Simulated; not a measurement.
Te2W: do energies and stresses tell the same story?

Method: DFT PBE+D3(BJ), scalar-relativistic, plane waves, PAW.

Plane waves to 420 eV, a k mesh through Γ of 9×9×2 on the computed 6-atom cell and Gaussian smearing (0.02 eV); no spin polarisation.

Relaxed cell: P6_3/mmc, a = 3.500 Å, b = 3.500 Å, c = 13.743 Å, α = 90.00°, β = 90.00°, γ = 120.00°, 6 atoms in the primitive cell. This form isn't the usual stable structure of the compound.

Energies at zero smearing and pressures from the stress tensor, at volumes with shape and atoms relaxed:
| V (Å³/atom) | E − E(first) (meV/atom) | P (GPa) |
| --- | --- | --- |
| 21.382 | 0.00 | 9.75 |
| 22.111 | -36.39 | 6.39 |
| 22.840 | -59.09 | 3.70 |
| 23.569 | -70.92 | 1.62 |
| 24.298 | -74.35 | 0.00 |
| 25.027 | -71.50 | -1.18 |
| 25.756 | -64.24 | -1.96 |
| 26.728 | -50.50 | -2.50 |

**Question.** Check P = −dE/dV between neighbouring volumes, and get the bulk modulus from the pressures alone.

**Answer.** With 1 eV/Å³ = 160.2 GPa:
| middle V (Å³/atom) | −ΔE/ΔV (GPa) | mean P (GPa) |
| --- | --- | --- |
| 21.747 | 7.999 | 8.071 |
| 22.476 | 4.988 | 5.042 |
| 23.205 | 2.600 | 2.656 |
| 23.934 | 0.754 | 0.807 |
| 24.663 | -0.626 | -0.592 |
| 25.392 | -1.594 | -1.568 |
| 26.242 | -2.266 | -2.227 |

The two differ by 0.07 GPa at most. The mean of two end pressures misses the average over a step by about ΔV² P″/12, up to 0.06 GPa here; with that taken off 0.01 GPa remains. Around V = 24.298 Å³/atom, the two neighbours give B = −V ΔP/ΔV = 24.298 × 2.80 / 1.458 = 46.6 GPa, against B0 = 44.3 GPa from the Birch–Murnaghan fit of the energies, which describes these points poorly (B0' = 9.3).

Spin–orbit coupling is left out, which can shift energies with elements as heavy as these.

Wall-clock times with 6 atoms in the input, where recorded: PBE+D3(BJ) cell relaxation, 25 s; PBE+D3(BJ) fixed-volume relaxation (7 runs), 67 to 85 s each; PBE+D3(BJ) single point, 1.9 min. They ran on one thread of Arm Neoverse V1. Launch command: `dft run input.yaml --threads 1 --pin off --max-ram 2560MiB --backend cpu --events-out ev --progress --plain --runs-dir out`. This isn't a like-for-like benchmark. The hosts were shared, and the program was a development build.
